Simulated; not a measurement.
# LuF3 (P-3m1): other levels of theory at one geometry

How much do the gap and the pressure of LuF3 (P-3m1) depend on the functional and spin–orbit coupling?

Program: an electronic-structure code. Level of theory: DFT at several levels, plane waves, PAW. These are calculated values, not measurements.

## 1. The structure to begin with

The structure is trigonal, space group P-3m1 (No. 164). Conventional cell: a = 3.926 Å, b = 3.926 Å, c = 4.309 Å, α = 90.00°, β = 90.00°, γ = 120.00°. Around F (site symmetry 3m) lie 3 Lu at 2.31 Å. F (site symmetry -3m) has 2 Lu at 2.15 Å as nearest neighbours. Lu (site symmetry -3m) is surrounded by 8 F at 2.15 to 2.31 Å.

Coordinates:

```cif
data_structure
_symmetry_space_group_name_H-M 'P-3m1'
_symmetry_Int_Tables_number 164
_cell_length_a 3.9259
_cell_length_b 3.9259
_cell_length_c 4.3092
_cell_angle_alpha 90.000
_cell_angle_beta 90.000
_cell_angle_gamma 120.000
_cell_volume 57.52
loop_
_atom_site_label
_atom_site_type_symbol
_atom_site_symmetry_multiplicity
_atom_site_Wyckoff_symbol
_atom_site_fract_x
_atom_site_fract_y
_atom_site_fract_z
_atom_site_occupancy
F1 F 2 d 0.33333 0.66667 0.60474 1
F2 F 1 a 0.00000 0.00000 0.00000 1
Lu1 Lu 1 b 0.00000 0.00000 0.50000 1
```

An earlier run at PBE left this cell at 14.380 Å³/atom and 0.03 GPa (10×10×8 mesh), gap on the mesh 6.77 eV.

Levels to run: PBE+SOC; r²SCAN; PBEsol; LDA; HSE06. Hardware: 2 threads of Intel Xeon Platinum 8488C (Sapphire Rapids), shared host.

## 2. PBE+SOC

input.yaml reads:

```yaml
crystal:
  lattice:
    - [3.92594526, 0.0, 0.0]
    - [-1.96297263, 3.3999683291, 0.0]
    - [0.0, 0.0, 4.3091812136]
  atoms:
    - { symbol: F, position: [0.3333333333, 0.6666666667, 0.6047354755] }
    - { symbol: F, position: [0.6666666667, 0.3333333333, 0.3952645245] }
    - { symbol: F, position: [0.0, 0.0, 0.0] }
    - { symbol: Lu, position: [0.0, 0.0, 0.5] }
basis:
  ecutwfc: 420
  ecutrho_ratio: 4
kpoints:
  mp_grid: { grid: [10, 10, 8] }
hamiltonian:
  xc: pbe
scf:
  occupations: { method: gaussian, width: 0.05 }
output:
  forces: true
  stress: true
  eigenvalues: true
  populations: true
  hubbard: { sites: [{ species: Lu, l: f }] }
  dos: { projected: true, de: 0.02 }
  write_density: true
  write_potential: true
  elf: true
  volumetric_format: npy
magnetization:
  noncollinear: true
  spin_orbit: true
```

Started as:

```
dft run input.yaml --threads 2 --pin off --max-ram 3072MiB --backend cpu --events-out ev --progress --plain --runs-dir out
```

Log:

```text
Warning: RAYON_NUM_THREADS=2 ignored (pool sized by the plan → 2); use --threads N
Lu: projections on atomic orbitals take those of the free atom [Kr 4d10] 4f14 5s2 5p6 5d1 6s2, of charge +0.00 (hamiltonian.pseudopotentials.projection_atoms); the dataset's partial waves leave at most 6.8e-7 of an orbital's norm unspanned inside its sphere
Engine: dft, x86_64-unknown-linux-gnu
Pseudopotentials: kind: paw_fr
Pseudopotential: F, paw_fr, valence charge 7, recommended cutoff 420 eV (normal), F.paw#standard-fr
Pseudopotential: Lu, paw_fr, valence charge 25, recommended cutoff 420 eV (normal), Lu.paw#standard-fr
Functional definition: PBE
  parameter kappa = 0.804
  parameter beta = 0.06672455060314922
  exchange = pbe_x(kappa = kappa, mu = beta*pi^2/3)
  correlation = pbe_c(beta = beta)
non-collinear run that drives no moment, with spin-orbit: no starting moment large enough to seed its density (crystal.atoms[].spin), no starting occupations that ask for one, no magnetisation constraint and no magnetic field, so the semilocal B_xc is pinned to zero
Crystal: 4 atoms, lattice volume = 57.519 Å³
Basis set: ecut = 420 eV, 1143 PW (Γ), exchange–correlation on 54×54×60 points (8 copies of the dense FFT grid, shifted against one another)
Bands: 56, of which v1, the nominal top of the filled ones, is band 46 counted from 1 (45 counted from 0)
Symmetry: 12 space group operations + 12 with time reversal
Magnetic group: BNS 164.86 (UNI 1316), of the structure as read, at distance tolerance 3.9e-5 Å
k-points: 94 of 800
Projection manifold: j_resolved (fully-relativistic pseudo-atomic orbitals)
Non-local potential: F, projectors of the file, l = 0: 2, l = 1: 4, l = 2: 2
Non-local potential: Lu, projectors of the file, l = 0: 3, l = 1: 4, l = 2: 4, l = 3: 6
PAW form: soft (Blöchl's): semilocal exchange-correlation on the pseudo side does not see the compensation charge
PAW one-centre angular grid: F, 110 points (default); XC on 64 Gauss nodes
PAW one-centre angular grid: Lu, 590 points (default); XC on 64 Gauss nodes
Initial density: superposition of atomic densities (chi_scale 0.1, normalization cell, long waves kept (reshape's long-wave potential 0.02 eV rms))
Initial wavefunctions: pseudopotential atomic-orbital guess
Functional: x = pbe(κ = 0.804, μ = 0.2195149727645171), c = pbe(β = 0.06672455060314922)
SCF iter   1: F=—  HF=-17190.383351 eV  |F-HF|=—  |Δ(HF+E_count)|=         —  Δρ=2.16e-1  dr2=2.82e1  dr2_m=0.00e0 (ungated)  ethr=3.10e-3  |M|=0.00e0 ∫|m|=0.00e0 μB  |m|>n=0.0e0 m-floor=0.0e0 τ_xc=0.0e0  β_m=0.30  ⟨swp⟩=6.6  Hψ=13677  notcnv=0
preconditioner: auto → Resta (q_TF=auto, 2.629 Å⁻¹)  ε∞=5.0  [insulator: Δε(μ)=2.701 eV  Ē_g=15.772 eV  σ=0.050 eV  W_gap=1.00  n_scr=20 (ndim 8)  ℏωp=31.7 eV  f_vac=0.158  D(μ)=0.00/eV (n_scr^D=0)  ε∞_Penn≈5.0]
spin=Noncollinear: Resta preconditioning applied to the charge; magnetization (m_x, m_y, m_z) channels mix plain (no charge-response kernel on spin).
SCF iter   2: F=—  HF=-17184.439553 eV  |F-HF|=—  |Δ(HF+E_count)|=    5.94e0  Δρ=7.77e-2  dr2=4.85e0  dr2_m=0.00e0 (ungated)  ethr=3.10e-3  |M|=0.00e0 ∫|m|=0.00e0 μB  |m|>n=0.0e0 m-floor=0.0e0 τ_xc=0.0e0  β_m=0.36  ⟨swp⟩=4.0  Hψ=7492  notcnv=0  defer=398
SCF iter   3: F=—  HF=-17182.909796 eV  |F-HF|=—  |Δ(HF+E_count)|=    1.53e0  Δρ=4.31e-2  dr2=1.69e0  dr2_m=0.00e0 (ungated)  ethr=3.10e-3  |M|=0.00e0 ∫|m|=0.00e0 μB  |m|>n=0.0e0 m-floor=0.0e0 τ_xc=0.0e0  β_m=0.49  ⟨swp⟩=3.1  Hψ=5149  notcnv=0  defer=398
SCF iter   4: F=—  HF=-17182.196609 eV  |F-HF|=—  |Δ(HF+E_count)|=   7.13e-1  Δρ=1.40e-2  dr2=1.49e-1  dr2_m=0.00e0 (ungated)  ethr=3.10e-3  |M|=0.00e0 ∫|m|=0.00e0 μB  |m|>n=0.0e0 m-floor=0.0e0 τ_xc=0.0e0  β_m=0.58  ⟨swp⟩=4.0  Hψ=7215  notcnv=0  defer=368
SCF iter   5: F=—  HF=-17182.224957 eV  |F-HF|=—  |Δ(HF+E_count)|=   2.83e-2  Δρ=7.18e-3  dr2=4.35e-2  dr2_m=0.00e0 (ungated)  ethr=3.24e-4  |M|=0.00e0 ∫|m|=0.00e0 μB  |m|>n=0.0e0 m-floor=0.0e0 τ_xc=0.0e0  β_m=0.70  ⟨swp⟩=3.7  Hψ=6512  notcnv=0  defer=368
SCF iter   6: F=—  HF=-17182.228600 eV  |F-HF|=—  |Δ(HF+E_count)|=   3.64e-3  Δρ=3.30e-3  dr2=5.93e-3  dr2_m=0.00e0 (ungated)  ethr=9.45e-5  |M|=0.00e0 ∫|m|=0.00e0 μB  |m|>n=0.0e0 m-floor=0.0e0 τ_xc=0.0e0  β_m=0.69  ⟨swp⟩=3.4  Hψ=5798  notcnv=0  defer=368
SCF iter   7: F=—  HF=-17182.228574 eV  |F-HF|=—  |Δ(HF+E_count)|=   2.52e-5  Δρ=1.46e-3  dr2=1.61e-3  dr2_m=0.00e0 (ungated)  ethr=1.29e-5  |M|=0.00e0 ∫|m|=0.00e0 μB  |m|>n=0.0e0 m-floor=0.0e0 τ_xc=0.0e0  β_m=0.85  ⟨swp⟩=2.1  Hψ=5462  notcnv=0  defer=364
SCF iter   8: F=—  HF=-17182.230111 eV  |F-HF|=—  |Δ(HF+E_count)|=   1.54e-3  Δρ=5.85e-4  dr2=1.58e-4  dr2_m=0.00e0 (ungated)  ethr=3.50e-6  |M|=0.00e0 ∫|m|=0.00e0 μB  |m|>n=0.0e0 m-floor=0.0e0 τ_xc=0.0e0  β_m=0.92  ⟨swp⟩=2.6  Hψ=4998  notcnv=0  defer=364
SCF iter   9: F=—  HF=-17182.230306 eV  |F-HF|=—  |Δ(HF+E_count)|=   1.94e-4  Δρ=1.30e-4  dr2=1.19e-5  dr2_m=0.00e0 (ungated)  ethr=3.44e-7  |M|=0.00e0 ∫|m|=0.00e0 μB  |m|>n=0.0e0 m-floor=0.0e0 τ_xc=0.0e0  β_m=0.96  ⟨swp⟩=2.0  Hψ=4521  notcnv=0  defer=364
SCF iter  10: F=—  HF=-17182.230322 eV  |F-HF|=—  |Δ(HF+E_count)|=   1.64e-5  Δρ=3.18e-5  dr2=5.38e-7  dr2_m=0.00e0 (ungated)  ethr=2.58e-8  |M|=0.00e0 ∫|m|=0.00e0 μB  |m|>n=0.0e0 m-floor=0.0e0 τ_xc=0.0e0  β_m=0.98  ⟨swp⟩=2.3  Hψ=4779  notcnv=0  defer=364
SCF iter  11: F=-17182.230323 eV  HF=-17182.230323 eV  |F-HF|=1.95e-8  |Δ(HF+E_count)|=   1.20e-6  Δρ=4.39e-6  dr2=1.36e-8  dr2_m=0.00e0 (ungated)  ethr=2.17e-10  |M|=0.00e0 ∫|m|=0.00e0 μB  |m|>n=0.0e0 m-floor=0.0e0 τ_xc=0.0e0  ⟨swp⟩=22.0  Hψ=35115  notcnv=0
SCF 1 converged in 11 iterations: F = -17182.230323 eV  dr2 = 1.36e-8
SCF converged after 11 iterations
Magnetization: |M| = 0.0000 μB,  M = (+0.0000, +0.0000, +0.0000) μB
Absolute magnetization: 0.0000 μB (∫|m|)
  site 0: m = (+0.0000, +0.0000, +0.0000) μB, |m| = 0.0000 μB  (R = 0.95 Å)
  site 1: m = (+0.0000, +0.0000, +0.0000) μB, |m| = 0.0000 μB  (R = 0.95 Å)
  site 2: m = (+0.0000, +0.0000, +0.0000) μB, |m| = 0.0000 μB  (R = 0.89 Å)
  site 3: m = (+0.0000, +0.0000, +0.0000) μB, |m| = 0.0000 μB  (R = 0.89 Å)
Free energy (F): -17182.230323 eV
Harris-Foulkes:  -17182.230323 eV  (|F-HF|=1.95e-8)
Internal energy: -17182.230323 eV  (E = F + TS)
E sigma→0 (E₀):  -17182.230323 eV
Fermi energy:    8.490690 eV
--- Per-component energies (eV) ---
  E_band       = -186.094258
  E_kinetic    = 1036.826762
  E_local      = -9415.336504  (includes V_loc(G=0)·N_el)
  E_nonlocal   = 797.066460
  E_hartree    = 3902.289448
  E_xc         = -457.877208
  E_vxc        = -565.520097  (∫ρ·V_xc dr)
  E_paw        = -7992.556661  (= ΣΔE_a)
  E_vpaw       = 156.287173  (= ΣTr[D̂ρ^β])
  E_aug_tail   = 0.006278  (compensation charges beyond the density's cutoff)
  E_ewald      = -5052.648898
  E_smearing   = -0.000000  (= −TS)
  E_closure    = 0.000000  (closes the sum)
  Σ components = -17182.230323   (vs F -17182.230323, Δ=0.00e0)
--- Forces (eV/Å), atoms counted from 1 ---
  atom   1  F      0.00000000     0.00000000    -0.00200727
  atom   2  F     -0.00000000    -0.00000000     0.00200727
  atom   3  F      0.00000000    -0.00000000     0.00000000
  atom   4  Lu     0.00000000     0.00000000     0.00000000
  max |Σ_I F_I| component: 5.78e-19 eV/Å
--- Stress (GPa, compression-positive) ---
       -0.041643      -0.000000      -0.000000
       -0.000000      -0.041643       0.000000
        0.000000       0.000000      -0.115149
  P = ⅓ Tr σ = -0.0661 GPa (-0.661 kbar)
--- Band table (eV; the first three rows and the last of 94) ---
  k-point 0: bands = ["-47.3963", "-47.3963", "-23.1198", "-23.1198", "-16.4484", "-16.4484", "-16.2646", "-16.2646", "-16.0367", "-16.0367", "-15.2103", "-15.2103", "-14.8210", "-14.8210", "1.3002", "1.3002", "1.3058", "1.3058", "2.6290", "2.6290", "2.9584", "2.9584", "3.0386", "3.0386", "3.2791", "3.2791", "3.4621", "3.4621", "3.5452", "3.5452", "3.5773", "3.5773", "3.6643", "3.6643", "4.1819", "4.1819", "4.3470", "4.3470", "4.7715", "4.7715", "4.8715", "4.8715", "5.0293", "5.0293", "5.1853", "5.1853", "11.7089", "11.7089", "12.8765", "12.8765", "13.0279", "13.0279", "15.4640", "15.4640", "16.2004", "16.2004"]
  k-point 1: bands = ["-47.3961", "-47.3961", "-23.1268", "-23.1268", "-16.6482", "-16.6482", "-16.2638", "-16.2638", "-16.0147", "-16.0147", "-15.0183", "-15.0183", "-14.7646", "-14.7646", "1.2990", "1.2990", "1.3048", "1.3048", "2.5193", "2.5193", "2.9419", "2.9419", "3.0439", "3.0439", "3.2517", "3.2517", "3.4177", "3.4177", "3.5505", "3.5505", "3.5863", "3.5863", "3.6643", "3.6643", "4.1680", "4.1680", "4.2629", "4.2629", "4.7697", "4.7697", "4.8567", "4.8567", "4.9960", "4.9960", "5.1019", "5.1019", "11.9316", "11.9316", "13.0016", "13.0016", "13.1495", "13.1495", "15.6735", "15.6735", "16.2192", "16.2192"]
  k-point 2: bands = ["-47.3957", "-47.3957", "-23.1438", "-23.1438", "-16.9602", "-16.9602", "-16.2619", "-16.2619", "-15.9993", "-15.9993", "-14.9035", "-14.9035", "-14.4078", "-14.4078", "1.2959", "1.2959", "1.3021", "1.3021", "2.1554", "2.1554", "2.9005", "2.9005", "3.0575", "3.0575", "3.2136", "3.2136", "3.3610", "3.3610", "3.5644", "3.5644", "3.5890", "3.5890", "3.6656", "3.6656", "4.0778", "4.0778", "4.1296", "4.1296", "4.7659", "4.7659", "4.8242", "4.8242", "4.9219", "4.9219", "4.9726", "4.9726", "12.5079", "12.5079", "13.3081", "13.3081", "13.4442", "13.4442", "15.8314", "15.8314", "16.2703", "16.2703"]
  k-point 93: bands = ["-47.3896", "-47.3896", "-23.2365", "-23.2365", "-17.4172", "-17.4172", "-17.1532", "-17.1532", "-15.2322", "-15.2322", "-14.4870", "-14.4870", "-13.7862", "-13.7862", "1.0558", "1.0558", "1.8062", "1.8062", "1.9409", "1.9409", "2.1024", "2.1024", "2.9778", "2.9778", "3.1472", "3.1472", "3.2142", "3.2142", "3.5456", "3.5456", "3.6853", "3.6853", "3.8862", "3.8862", "4.0627", "4.0627", "4.1943", "4.1943", "4.7463", "4.7463", "4.7693", "4.7693", "4.7838", "4.7838", "5.0924", "5.0924", "13.4143", "13.4143", "13.5059", "13.5059", "14.3707", "14.3707", "14.6532", "14.6532", "17.4221", "17.4221"]
--- Löwdin populations: 4 sites ---
  site symbol       q [e]
     0      F      7.4385
     1      F      7.4385
     2      F      7.4416
     3     Lu     23.5990
  spilling = 0.001793 (of n_electrons = 46.000000)
--- Occupation matrices: 1 shell (Löwdin-built; ε = 2.00e-2, provisional) ---
  Lu3 f_4F: site group D3d (-3m)
  Lu3 f_4F spinor Tr n = 13.9981  λ = 1.000 1.000 1.000 1.000 1.000 1.000 1.000 1.000 1.000 1.000 1.000 1.000 1.000 1.000  [14× z3 0.14 E1/2u(0.71)]
  Tr n, λ and their labels are of the run-group-symmetrised matrices; stabiliser: 24 of 24 elements of G0×{1,Θ} (closed), max defect 6.6e-15 at τ = 4.2e-3
```

Wall time 31 s (2 threads of Intel Xeon Platinum 8488C (Sapphire Rapids), shared host); peak memory 0.82 GiB.

This gives: volume 14.380 Å³/atom, pressure -0.07 GPa, gap on the mesh 6.44 eV.

The density of states, summed over windows 1 eV wide (valence-band top at zero):

```csv
from,to,total,F 2p,Lu 4f,Lu 5d
-6,-5,0.00,0.00,0.00,0.00
-5,-4,0.21,0.19,0.00,0.00
-4,-3,4.77,3.99,0.16,0.47
-3,-2,8.39,4.23,3.79,0.27
-2,-1,9.62,6.54,2.82,0.18
-1,0,8.99,1.73,7.20,0.03
0,1,0.02,0.01,0.01,0.00
1,2,0.00,0.00,0.00,0.00
2,3,0.00,0.00,0.00,0.00
3,4,0.00,0.00,0.00,0.00
4,5,0.00,0.00,0.00,0.00
5,6,0.00,0.00,0.00,0.00
6,7,0.03,0.00,0.00,0.00
7,8,2.24,0.15,0.00,1.85
8,9,3.16,0.25,0.00,2.41
```

The projection uses the shells of the potentials' files: it has no valence p orbitals on Lu, so such weight is missing from the shares.

The shells' filling, with natural orbitals sorted by occupation:

| shell | channel | electrons | over 0.8 | 0.2 to 0.8 | under 0.2 |
| --- | --- | --- | --- | --- | --- |
| Lu 4f (atom 4) | both spins | 14.00 | 14 | 0 | 0 |

Density in a lattice plane of the grid's cell (edges 3.93 and 4.31 Å, at 0.000 of the third edge), which holds F and Lu.

Values in e/Å³, 12 rows by 10 columns:
```
 7.03  3.07  0.48  0.08  0.02  0.01  0.02  0.08  0.48  3.07
 1.35  0.75  0.21  0.06  0.03  0.03  0.03  0.06  0.21  0.75
 0.60  0.39  0.14  0.06  0.06  0.06  0.06  0.06  0.14  0.39
 3.85  1.96  0.38  0.10  0.10  0.12  0.10  0.10  0.38  1.96
22.28  9.74  1.26  0.18  0.14  0.16  0.14  0.18  1.26  9.74
47.50 19.16  2.13  0.23  0.15  0.17  0.15  0.23  2.13 19.16
22.28  9.74  1.26  0.18  0.14  0.16  0.14  0.18  1.26  9.74
 3.85  1.96  0.38  0.10  0.10  0.12  0.10  0.10  0.38  1.96
 0.60  0.39  0.14  0.06  0.06  0.06  0.06  0.06  0.14  0.39
 1.35  0.75  0.21  0.06  0.03  0.03  0.03  0.06  0.21  0.75
 7.03  3.07  0.48  0.08  0.02  0.01  0.02  0.08  0.48  3.07
14.05  6.23  0.71  0.10  0.02  0.01  0.02  0.10  0.71  6.23
```
Columns run along the first of these edges and rows up along the second, over one cell in 10 and 12 even steps from the bottom left corner. Atoms in the plane (fractional): F at (0.00, 0.00), Lu at (0.00, 0.50).

ELF in the same plane.

Ten even steps from '0' (0.00) to '9' (0.87):
```
6789874200000002478987
8898753100000001357898
8877531000000000135778
4433210000000000012334
2111000000111000000111
5543100001111100001345
9886410001111100014688
9998631000011000136899
9999851000000000158999
8999852000000000258999
9999851000000000158999
9998631000110000136899
9886410001111100014688
5543100001111100001345
2111000000111000000111
4433210000000000012334
8877531000000000135778
8898753100000001357898
6789874200000002478987
4689875200000002578986
```
Columns run along the first of these edges and rows up along the second, over one cell in 22 and 20 even steps from the bottom left corner. Atoms in the plane (fractional): F at (0.00, 0.00), Lu at (0.00, 0.50).

Both are smooth fields of the valence electrons: close to the nuclei they are not physical.

Maxima of ELF outside the ion cores: 0.82 in the shell around F, 0.6 Å from F.

## 3. r²SCAN

Changes to input.yaml since step 2:

```diff
@@ -11,3 +11,3 @@
 basis:
-  ecutwfc: 420
+  ecutwfc: 500
   ecutrho_ratio: 4
@@ -16,3 +16,3 @@
 hamiltonian:
-  xc: pbe
+  xc: r2scan
 scf:
@@ -25,3 +25,2 @@
   hubbard: { sites: [{ species: Lu, l: f }] }
-  dos: { projected: true, de: 0.02 }
   write_density: true
@@ -30,4 +29 @@
   volumetric_format: npy
-magnetization:
-  noncollinear: true
-  spin_orbit: true
```

Started as:

```
dft run input.yaml --threads 2 --pin off --max-ram 3072MiB --backend cpu --events-out ev --progress --plain --runs-dir out
```

Log (excerpt; [...] marks lines left out):

```text
Warning: RAYON_NUM_THREADS=2 ignored (pool sized by the plan → 2); use --threads N
Lu: projections on atomic orbitals take those of the free atom [Kr 4d10] 4f14 5s2 5p6 5d1 6s2, of charge +0.00 (hamiltonian.pseudopotentials.projection_atoms); the dataset's partial waves leave at most 5.1e-5 of an orbital's norm unspanned inside its sphere
[...]
Pseudopotentials: kind: paw
Pseudopotential: F, paw, valence charge 7, recommended cutoff 500 eV (meta_gga), F.paw
Pseudopotential: Lu, paw, valence charge 25, recommended cutoff 500 eV (meta_gga), Lu.paw
Functional definition: r2SCAN
[...]
Crystal: 4 atoms, lattice volume = 57.519 Å³
Basis set: ecut = 500 eV, 1473 PW (Γ), exchange–correlation on 120×120×128 points (64 copies of the dense FFT grid, shifted against one another)
Bands: 28, of which v1, the nominal top of the filled ones, is band 23 counted from 1 (22 counted from 0)
Symmetry: 12 space group operations
[...]
  atom   2  F      0.00000000    -0.00000000     0.09310694
  atom   3  F      0.00000000     0.00000000     0.00000000
  atom   4  Lu     0.00000000    -0.00000000     0.00000000
[...]
--- Stress (GPa, compression-positive) ---
       -4.241223      -0.000000      -0.000000
       -0.000000      -4.241223       0.000000
       -0.000000       0.000000      -3.730468
  P = ⅓ Tr σ = -4.0710 GPa (-40.710 kbar)
--- Band table (eV; the first three rows and the last of 94) ---
[... band rows left out ...]
[...]
--- Löwdin populations: 4 sites ---
  site symbol       q [e]
     0      F      7.4640
     1      F      7.4640
     2      F      7.4653
     3     Lu     23.5249
  spilling = 0.001776 (of n_electrons = 46.000000)
--- Occupation matrices: 1 shell (Löwdin-built; ε = 2.00e-2, provisional) ---
  Lu3 f_4F: site group D3d (-3m)
  Lu3 f_4F -      Tr n = 6.9991  λ = 1.000 1.000 1.000 1.000 1.000 1.000 1.000  [7× z3 0.14 Eu(0.57)]
  Tr n, λ and their labels are of the run-group-symmetrised matrices; stabiliser: 24 of 24 elements of G0×{1,Θ} (closed), max defect 5.1e-15 at τ = 4.2e-3
```

It took 8.1 s on 2 threads of Intel Xeon Platinum 8488C (Sapphire Rapids), shared host; peak memory 0.62 GiB.

Result: volume 14.380 Å³/atom, pressure -4.07 GPa, mesh gap 7.27 eV.

Density in a lattice plane of the grid's cell (edges 3.93 and 4.31 Å, at 0.000 of the third edge), which holds F and Lu.

Ten even steps from ' ' (0.01 e/Å³) to '@' (47.38 e/Å³):
```
::....                                  ....
..                                          
                                            
                                            
                                            
                                            
....                                      ..
--::..                                  ..::
##**--..                              ..--**
@@%%==::                              ::==%%
##**--..                              ..--**
--::..                                  ..::
....                                      ..
                                            
                                            
                                            
                                            
..                                          
::....                                  ....
::::..                                  ..::
```
Columns run along the first of these edges and rows up along the second, over one cell in 22 and 20 even steps from the bottom left corner. Atoms in the plane (fractional): F at (0.00, 0.00), Lu at (0.00, 0.50).

ELF in the same plane.

Ten even steps from ' ' (0.00) to '@' (0.88):
```
**##%%@@%%##==::              ::==##%%@@%%##
%%%%@@%%##**--..              ..--**##%%@@%%
%%%%%%##++--..                  ..--++##%%%%
====----::..                      ..::----==
........            ......            ......
++++==--..        ..........        ..--==++
@@%%%%**==::      ..........      ::==**%%%%
@@@@@@%%**--..                  ..--**%%@@@@
@@@@@@@@%%++..                  ..++%%@@@@@@
%%@@@@@@%%++::                  ::++%%@@@@@@
@@@@@@@@%%++..                  ..++%%@@@@@@
@@@@@@%%**--..                  ..--**%%@@@@
@@%%%%**==::      ..........      ::==**%%%%
++++==--..        ..........        ..--==++
........            ......            ......
====----::..                      ..::----==
%%%%%%##++--..                  ..--++##%%%%
%%%%@@%%##**--..              ..--**##%%@@%%
**##%%@@%%##==::              ::==##%%@@%%##
==**%%@@%%##++::              ::++##%%@@%%**
```
Columns run along the first of these edges and rows up along the second, over one cell in 22 and 20 even steps from the bottom left corner. Atoms in the plane (fractional): F at (0.00, 0.00), Lu at (0.00, 0.50).

Both are smooth fields of the valence electrons: close to the nuclei they are not physical.

Outside the cores ELF peaks at 0.82 in the shell around F, 0.6 Å from F.

(Continued in part 2 of 2.)
